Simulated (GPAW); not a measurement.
Runs of GPAW 26.7.0 on GaN. The structure is hexagonal, space group P6_3mc (No. 186). Conventional cell: a = 3.180 Å, b = 3.180 Å, c = 5.166 Å, α = 90.00°, β = 90.00°, γ = 120.00°. Ga (site symmetry 3m) has 4 N at 1.94 to 1.95 Å as nearest neighbours. Around N (site symmetry 3m) lie 4 Ga at 1.94 to 1.95 Å. 

```csv
task,level,potentials or basis,spin,cell,k mesh,cutoff (eV),smearing,maxiter,band path,band points,optimizer,fmax,mesh quality,gap on the mesh (eV),pressure (GPa),largest force (eV/Å)
band structure,PBEsol,"PAW data sets generated in the run's folder for this functional, pw",off,as given,10 × 10 × 5,800,fermi-dirac 0.05 eV,150,"GMKGALHA,LM,KH",60,-,-,not flagged,2.03,9.3,0.18
relaxation of cell and atoms,r2SCAN+D3(BJ),"GPAW PAW data sets (gpaw-data 1.2.1), pw",off,relaxed,7 × 7 × 4,800,fermi-dirac 0.05 eV,150,-,-,BFGS,0.02 eV/Å,not flagged,(b),0.0,0.01
single point,LDA,"the program's PAW data sets (release 1.2.1) made for this functional, pw",off,as given,8 × 8 × 4,600,fermi-dirac 0.05 eV,120,-,-,-,-,not flagged,2.08,(a),0.17
electron localisation function,WC,"PAW data sets generated in the run's folder for this functional, pw",off,as given,5 × 5 × 3,680,fermi-dirac 0.01 eV,150,-,-,-,-,coarse,2.01,7.0,0.17
band structure,PBEsol,"PAW data sets generated in the run's folder for this functional, pw","SOC, no magnetisation",as given,10 × 10 × 5,800,fermi-dirac 0.05 eV,150,"GMKGALHA,LM,KH",60,-,-,not flagged,2.03,9.3,0.18
```

Q: Fill in the values left out.

A: (a) -2.7; (b) 2.39.

Caveats: some runs use coarse meshes; the cutoff is short for stress and forces, so pressures can be off by a GPa or more (some runs); the real-space grid changes only in steps as the cell moves (some runs); the PAW data sets were made with another functional, which shifts forces and pressure a little (some runs); spin-orbit coupling was added after a scalar SCF, so levels and gaps hold it while energy, forces, pressure and moments don't (some runs); this program's spin-orbit splittings come out too wide for heavy elements (some runs).

A k mesh can miss the band edges, and rows without SOC leave out spin-orbit coupling on Ga.

Runs at the PBE level aren't shown here.

Run times: 5 timed runs behind this (inputs of 4 atoms) took 9.2 s to 6.4 min of wall time each (median 64 s), on one thread of various Arm Neoverse and Intel Xeon processors. For example: LDA single point, 17 s; PBEsol band structure (2 runs), 64 s each; r2SCAN+D3(BJ) cell relaxation, 6.4 min. Each time covers all that its run computed. The hosts were shared, so the times are rough.
